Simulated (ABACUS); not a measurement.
# SnSb (Fm-3m) in ABACUS: reference runs

Aim: a first look at SnSb with PBE, on the cell as given and on a disturbed one.

Program: ABACUS 3.10.1. These are calculated values, not measurements. Logs are shortened: lines on timing, memory, paths and dates and some standing lists are left out, and cuts for length are marked.

### Step 1. The crystal as given

Symmetry: Fm-3m, No. 225, cubic system. Conventional cell: a = 6.130 Å, b = 6.130 Å, c = 6.130 Å, α = 90.00°, β = 90.00°, γ = 90.00°. Sb (site symmetry m-3m) is surrounded by 6 Sn at 3.06 Å. Around Sn (site symmetry m-3m) lie 6 Sb at 3.06 Å.

Measurements of this composition are mostly on another form, of space group No. 166.

### Step 2. Single point, PBE

INPUT reads:

```
INPUT_PARAMETERS
suffix              SnSb
calculation         scf
basis_type          pw
pseudo_dir          ./
symmetry            1
dft_functional      pbe
ecutwfc             81
pseudo_rcut         10
nspin               1
nbands              19
ks_solver           dav
smearing_method     fd
smearing_sigma      0.00367493
scf_thr             1e-08
scf_nmax            100
mixing_type         broyden
mixing_beta         0.7
cal_force           1
cal_stress          1
kpar                4
```

STRU reads:

```
ATOMIC_SPECIES
Sb 121.7600 Sb.upf
Sn 118.7100 Sn.upf

LATTICE_CONSTANT
1.8897261246

LATTICE_VECTORS
0.0000000000 3.0650000000 3.0650000000
3.0650000000 0.0000000000 3.0650000000
3.0650000000 3.0650000000 0.0000000000

ATOMIC_POSITIONS
Direct

Sb
0.0
1
0.5000000000 0.5000000000 0.5000000000 1 1 1

Sn
0.0
1
0.0000000000 0.0000000000 0.0000000000 1 1 1
```

KPT reads:

```
K_POINTS
0
Gamma
8 8 8 0 0 0
```

Potentials or basis: PseudoDojo NC SR 0.4.1 PBE standard, plane waves.

Launch:

```
$ OMP_NUM_THREADS=1 mpirun -np 4 abacus > log
```

running log:

```text
ABACUS v3.10.1

               Atomic-orbital Based Ab-initio Computation at UStc

 ------------------------------------------------------------------------------------

 READING GENERAL INFORMATION
                           global_out_dir = OUT.SnSb/
                           global_in_card = INPUT
                               pseudo_dir = ./
                              orbital_dir =
                                    DSIZE = 4
                                    GSIZE = 1

 READING UNITCELL INFORMATION
                                    ntype = 2
                  lattice constant (Bohr) = 1.88973
              lattice constant (Angstrom) = 1

 READING ATOM TYPE 1
                               atom label = Sb
                      L=0, number of zeta = 1
                      L=1, number of zeta = 1
                      L=2, number of zeta = 1
             number of atom for this type = 1

 READING ATOM TYPE 2
                               atom label = Sn
                      L=0, number of zeta = 1
                      L=1, number of zeta = 1
                      L=2, number of zeta = 1
             number of atom for this type = 1

                        TOTAL ATOM NUMBER = 2
DIRECT COORDINATES
    atom                   x                   y                   z     mag                  vx                  vy                  vz
taud_Sb1            0.5000000000        0.5000000000        0.5000000000  0.0000        0.0000000000        0.0000000000        0.0000000000
taud_Sn1            0.0000000000        0.0000000000        0.0000000000  0.0000        0.0000000000        0.0000000000        0.0000000000

                          Volume (Bohr^3) = 388.614
                             Volume (A^3) = 57.5865

 Lattice vectors: (Cartesian coordinate: in unit of a_0)
                   +0              +3.065              +3.065
               +3.065                  +0              +3.065
               +3.065              +3.065                  +0
 Reciprocal vectors: (Cartesian coordinate: in unit of 2 pi/a_0)
            -0.163132           +0.163132           +0.163132
            +0.163132           -0.163132           +0.163132
            +0.163132           +0.163132           -0.163132
 The esolver type has been set to : ksdft_pw

                PAO radial cut off (Bohr) = 10

 Read in pseudopotential file is Sb.upf
                     pseudopotential type = NC
          exchange-correlation functional = PBE
                 nonlocal core correction = 1
                        valence electrons = 15
                                     lmax = 2
                           number of zeta = 3
                     number of projectors = 6
                           L of projector = 0
[... 5 lines left out ...]
                PAO radial cut off (Bohr) = 10

 Read in pseudopotential file is Sn.upf
                     pseudopotential type = NC
          exchange-correlation functional = PBE
                 nonlocal core correction = 1
                        valence electrons = 14
                                     lmax = 2
                           number of zeta = 3
                     number of projectors = 6
                           L of projector = 0
                           L of projector = 0
                           L of projector = 1
                           L of projector = 1
                           L of projector = 2
                           L of projector = 2
     initial pseudo atomic orbital number = 18

 SETUP THE ELECTRONS NUMBER
            electron number of element Sb = 15
      total electron number of element Sb = 15
            electron number of element Sn = 14
      total electron number of element Sn = 14
            AUTOSET number of electrons:  = 29
                           occupied bands = 15
                                   NBANDS = 19
                                   NLOCAL = 18

%%%%%%%%%%%%%%%%%%%%%%%%%%%%%%%%%%%%%%%%%%%%%%%%%%%%%%%%%%%%%%%%%%%%%%%%%%%%%%%%%%%%%%%%%%%%%%%%%%%%%%%%%%
 Warning: the number of valence electrons in pseudopotential > 5 for Sb: [Kr] 4d10 5s2 5p3
 Warning: the number of valence electrons in pseudopotential > 4 for Sn: [Kr] 4d10 5s2 5p2
 Pseudopotentials with additional electrons can yield (more) accurate outcomes, but may be less efficient.
 If you're confident that your chosen pseudopotential is appropriate, you can safely ignore this warning.
%%%%%%%%%%%%%%%%%%%%%%%%%%%%%%%%%%%%%%%%%%%%%%%%%%%%%%%%%%%%%%%%%%%%%%%%%%%%%%%%%%%%%%%%%%%%%%%%%%%%%%%%%%

 SETUP THE PLANE WAVE BASIS
 energy cutoff for charge/potential (unit:Ry) = 324
            fft grid for charge/potential = [ 48, 48, 48 ]
                        fft grid division = [ 1, 1, 1 ]
        big fft grid for charge/potential = [ 48, 48, 48 ]
                                     nbxx = 110592
                                     nrxx = 110592

 SETUP PLANE WAVES FOR CHARGE/POTENTIAL
                    number of plane waves = 38421
                         number of sticks = 1507

 PARALLEL PW FOR CHARGE/POTENTIAL
     PROC   COLUMNS(POT)             PW
        1           1507          38421
 --------------- sum -------------------
        1           1507          38421
                            number of |g| = 370
                                  max |g| = 29.2733
                                  min |g| = 0

----------- Double Check Mixing Parameters Begin ------------
mixing_type: broyden
mixing_beta: 0.7
mixing_gg0: 1
mixing_gg0_min: 0.1
mixing_ndim: 8
----------- Double Check Mixing Parameters End ------------

 LATTICE VECTORS: (CARTESIAN COORDINATE: IN UNIT OF A0)
                   +0              +3.065              +3.065
               +3.065                  +0              +3.065
               +3.065              +3.065                  +0
                       right hand lattice = 1
                                   NORM_A = 4.33456
                                   NORM_B = 4.33456
                                   NORM_C = 4.33456
                           ALPHA (DEGREE) = 60
                           BETA  (DEGREE) = 60
                           GAMMA (DEGREE) = 60

 The lattice vectors have been changed (STRU_SIMPLE.cif)

(for optimal symmetric configuration:)
                             BRAVAIS TYPE = 3
                     BRAVAIS LATTICE NAME = 03. Cubic F (face-centered)
                                    ibrav = 3
                                    IBRAV = 3
                                  BRAVAIS = FACE CENTERED CUBIC
                       LATTICE CONSTANT A = 6.13
Original cell was already a primitive cell.
                        ROTATION MATRICES = 48
              PURE POINT GROUP OPERATIONS = 48
                   SPACE GROUP OPERATIONS = 48
                              POINT GROUP = O_h
               POINT GROUP IN SPACE GROUP = O_h

 SETUP K-POINTS
                                    nspin = 1
                   Input type of k points = Monkhorst-Pack(Gamma)
                                   nkstot = 512
                       right hand lattice = 1
(for reciprocal lattice: )
                             BRAVAIS TYPE = 2
                     BRAVAIS LATTICE NAME = 02. Cubic I (body-centered)
                                    ibrav = 2
                       right hand lattice = 1
(for k-lattice: )
                             BRAVAIS TYPE = 2
                     BRAVAIS LATTICE NAME = 02. Cubic I (body-centered)
                                    ibrav = 2
                       right hand lattice = 1
                        ROTATION MATRICES = 48
                               nkstot_ibz = 29
K-POINTS REDUCTION ACCORDING TO SYMMETRY
     IBZ    DIRECT_X    DIRECT_Y    DIRECT_Z  WEIGHT  ibz2bz
       1  0.00000000  0.00000000  0.00000000  0.0020       0
       2  0.12500000  0.12500000  0.12500000  0.0156       1
       3  0.25000000  0.25000000  0.25000000  0.0156       2
       4  0.37500000  0.37500000  0.37500000  0.0156       3
       5  0.50000000  0.50000000  0.50000000  0.0078       4
       6  0.12500000  0.12500000  0.00000000  0.0117       9
[... 21 lines left out ...]
      28 -0.12500000  0.50000000  0.37500000  0.0234     101
      29  0.50000000  0.25000000 -0.25000000  0.0117     166

                               nkstot now = 29
[... K-POINTS DIRECT COORDINATES: 29 rows ...]

           k-point number in this process = 8
       minimum distributed K point number = 7
[... stars of the k points ...]

[... K-POINTS CARTESIAN COORDINATES: 8 rows ...]

[... K-POINTS DIRECT COORDINATES: 8 rows ...]

 SETUP PLANE WAVES FOR WAVE FUNCTIONS
     energy cutoff for wavefunc (unit:Ry) = 81
              fft grid for wave functions = [ 48, 48, 48 ]
                    number of plane waves = 5601
                         number of sticks = 421

 PARALLEL PW FOR WAVE FUNCTIONS
     PROC   COLUMNS(POT)             PW
        1            421           5601
 --------------- sum -------------------
        1            421           5601

 SETUP NONLOCAL PSEUDOPOTENTIALS IN PLANE WAVE BASIS
 Sb non-local projectors:
 projector 1 L=0
 projector 2 L=0
 projector 3 L=1
 projector 4 L=1
 projector 5 L=2
 projector 6 L=2
 Sn non-local projectors:
 projector 1 L=0
 projector 2 L=0
 projector 3 L=1
 projector 4 L=1
 projector 5 L=2
 projector 6 L=2
      TOTAL NUMBER OF NONLOCAL PROJECTORS = 36

 Init Non-Local PseudoPotential table :
 Init Non-Local-Pseudopotential done.

                                     npwx = 4813

 Make real space PAO into reciprocal space.
       max mesh points in Pseudopotential = 1001
     dq(describe PAO in reciprocal space) = 0.01
                                    max q = 1084

 number of pseudo atomic orbitals for Sb is 3
WARNING: norm of atomic wavefunction # 3 of atomic type Sb is 0.999907, renormalized

 number of pseudo atomic orbitals for Sn is 3
WARNING: norm of atomic wavefunction # 2 of atomic type Sn is 0.999999, renormalized
WARNING: norm of atomic wavefunction # 3 of atomic type Sn is 0.999616, renormalized

 -------------------------------------------
[... 5 lines left out ...]

 Notice: Threshold on eigenvalues was too large.
 hsover_error=0.29 > DRHO=0.00854132
 Origin diag ethr = 0.01
 New diag ethr = 2.94528e-05

 Density error is 0.00839522721286
                          Error Threshold = 2.94528308235e-05
----------------------------------------------------------
     Energy           Rydberg                 eV
----------------------------------------------------------
 E_KohnSham     -339.5225104948      -4619.4407419940
 E_Harris       -340.0762904450      -4626.9753047543
 E_Fermi        0.7615778146         10.3617977494
----------------------------------------------------------
[... 51 lines left out ...]
 Density error is 5.68577301048e-09
                          Error Threshold = 5.48121194585e-10
----------------------------------------------------------
     Energy           Rydberg                 eV
----------------------------------------------------------
 E_KohnSham     -339.5238908888      -4619.4595232173
 E_KS(sigma->0) -339.5237082726      -4619.4570385974
 E_Harris       -339.5232674654      -4619.4510411075
 E_band         -17.8753953104       -243.2072302233
 E_one_elec     -122.6539487726      -1668.7925855073
 E_Hartree      78.8558313685        1072.8886271392
 E_xc           -89.5867354033       -1218.8900667037
 E_Ewald        -206.1386728491      -2804.6605289057
 E_entropy(-TS) -0.0003652323        -0.0049692398
 E_descf        0.0000000000         0.0000000000
 E_exx          0.0000000000         0.0000000000
 E_Fermi        0.7628259500         10.3787795025
----------------------------------------------------------

 charge density convergence is achieved
 final etot is -4619.4595232 eV
 EFERMI = 10.378779502 eV

 STATE ENERGY(eV) AND OCCUPATIONS    NSPIN == 1
 1/8 kpoint (Cartesian) = 0.0000 0.0000 0.0000 (4813 pws)
       1       -18.4176     0.00390625
       2       -18.4176     0.00390625
       3       -18.4078     0.00390625
       4       -18.4078     0.00390625
       5       -18.4078     0.00390625
       6       -10.9890     0.00390625
[... 11 lines left out ...]
      18        15.0529    9.83778e-44
      19        15.8864    5.66931e-51
[... 88 lines left out ...]
       3       -18.4081      0.0234375
       4       -18.4069      0.0234375
       5       -18.4069      0.0234375
       6       -10.9942      0.0234375
[... 11 lines left out ...]
      18        15.2388    1.43305e-44
      19        15.2388    1.43305e-44

[... levels at 2 further k points ...]

------------------------------------------------------------------------------------------
 TOTAL-FORCE (eV/Angstrom)
------------------------------------------------------------------------------------------
                       Sb1         0.0000000000         0.0000000000         0.0000000000
                       Sn1         0.0000000000         0.0000000000         0.0000000000
------------------------------------------------------------------------------------------

----------------------------------------------------------------
 TOTAL-STRESS (KBAR)
----------------------------------------------------------------
        16.0919653493         0.0000000000         0.0000000000
         0.0000000000        16.0919653493        -0.0000000000
         0.0000000000        -0.0000000000        16.0919653493
----------------------------------------------------------------
 TOTAL-PRESSURE: 16.091965 KBAR

 --------------------------------------------
 !FINAL_ETOT_IS -4619.4595232173069235 eV
 --------------------------------------------
```

It took 6.8 s on 4 MPI ranks of Intel Xeon 6975P-C (Granite Rapids), shared host; peak memory 0.44 GiB.

Results:

| Property | Result |
| --- | --- |
| Free energy | -4619.4595 eV |
| Pressure | 1.6 GPa |
| Band gap on the k mesh | none (metal or under the smearing width) |

Levels at points of the mesh, in eV from the Fermi level:
```
           k point  band 13  band 14  band 15  band 16  band 17  band 18
(0.00, 0.00, 0.00)    -0.71    -0.71    -0.71     4.67     4.67     4.67
(0.50, 0.50, 0.50)    -0.11    -0.11     0.99     0.99     1.34     1.69
(0.50, 0.50, 0.00)    -5.07    -2.82    -2.82     2.62     6.92     6.92
```

The run has no spin-orbit coupling, so splittings on Sb are missing.

### Step 3. Single point, PBE (atoms moved at random, drawn with an rms of 0.05 Å)

INPUT is that of step 2.

Changes to STRU since step 2:

```diff
@@ -18,3 +18,3 @@
 1
-0.5000000000 0.5000000000 0.5000000000 1 1 1
+0.4998370000 0.5028830000 0.5009640000 1 1 1
 
@@ -23,2 +23,2 @@
 1
-0.0000000000 0.0000000000 0.0000000000 1 1 1
+-0.0082790000 0.0069760000 0.0074690000 1 1 1
```

KPT is that of step 2.

Potentials or basis: PseudoDojo NC SR 0.4.1 PBE standard, plane waves.

Launch:

```
$ OMP_NUM_THREADS=1 mpirun -np 4 abacus > log
```

Wall time 51 s (4 MPI ranks of Intel Xeon 6975P-C (Granite Rapids), shared host); peak memory 0.8 GiB.

Results (log left out):

- Free energy: -4619.4582 eV
- Pressure: 1.6 GPa
- Largest force: 0.070 eV/Å
- Band gap on the k mesh: none (metal or under the smearing width)

Forces on the atoms (eV/Å):
```
Sb   0.065 -0.010 -0.024
Sn  -0.065  0.010  0.024
```

Stress tensor (GPa, compression positive):
```
1.69 0.00 0.00
0.00 1.59 0.00
0.00 0.00 1.60
```

Levels at points of the mesh, in eV from the Fermi level:
```tsv
k point	band 13	band 14	band 15	band 16	band 17	band 18
(0.00, 0.00, 0.00)	-0.71	-0.71	-0.71	4.66	4.66	4.68
(0.50, 0.00, 0.00)	-0.12	-0.11	0.99	1.00	1.33	1.70
(0.00, 0.50, 0.00)	-0.12	-0.12	1.00	1.01	1.34	1.69
(0.50, 0.50, 0.00)	-5.06	-2.81	-2.81	2.62	6.92	6.92
(0.00, 0.00, 0.50)	-0.12	-0.11	1.00	1.01	1.34	1.70
(0.50, 0.00, 0.50)	-5.06	-2.81	-2.81	2.62	6.92	6.93
(0.00, 0.50, 0.50)	-5.03	-2.81	-2.81	2.63	6.92	6.92
(0.50, 0.50, 0.50)	-0.12	-0.12	1.00	1.01	1.34	1.69
```

The run has no spin-orbit coupling, so splittings on Sb are missing.
